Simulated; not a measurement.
## GaSb (P6_3mc), two-dimensional strain map

All numbers below come from DFT PBE, scalar-relativistic, plane waves, PAW. Cutoff 420 eV, Γ-centred 12×12×8 k-points, Gaussian smearing of 0.15 eV. Spin–orbit coupling is left out, which matters for the heavy elements here. No spin polarisation. Energies are free energies at this smearing, counted from the undisturbed cell; pressure is positive in compression.

Reference structure (relaxed at this level; this wurtzite form isn't the usual structure):

```
Ga Sb
1.0
     4.37980    0.00000    0.00000
    -2.18990    3.79302    0.00000
     0.00000    0.00000    7.21620
Ga Sb
2 2
Direct
  0.66667 0.33333 0.50035
  0.33333 0.66667 0.00035
  0.66667 0.33333 0.87455
  0.33333 0.66667 0.37455
```

The cell is strained by p along both x and y and by q along z, fractional coordinates fixed. Points are written (p, q).

Energy above the undisturbed cell in meV/atom (a dash: not computed):

```
 p \ q  -0.030  -0.015  0.000  0.015  0.030
-0.030    37.8    27.5   23.1   23.6   28.4
-0.015    18.1       –    5.4      –   12.6
 0.000    11.0     2.6    0.0    2.3    8.7
 0.015    14.6       –    5.1      –   15.1
 0.030    27.4    20.4   19.1   22.6   30.3
```

Pressure in GPa:

```csv
p \ q,-0.030,-0.015,0.000,0.015,0.030
-0.030,5.1,4.1,3.2,2.5,1.8
-0.015,3.1,–,1.5,–,0.2
0.000,1.6,0.7,0.0,-0.6,-1.2
0.015,0.2,–,-1.2,–,-2.3
0.030,-0.9,-1.6,-2.2,-2.7,-3.2
```

Gap on the k-mesh in eV:

```
 p \ q  -0.030  -0.015  0.000  0.015  0.030
-0.030    0.20    0.22   0.00   0.00   0.00
-0.015    0.00       –   0.00      –   0.00
 0.000    0.00    0.00   0.00   0.00   0.00
 0.015    0.00       –   0.00      –   0.00
 0.030    0.00    0.00   0.00   0.00   0.00
```

Cost: 21 runs of about 17 core-minutes in all, on Intel Xeon Processor @ 2.70GHz (shared hosts).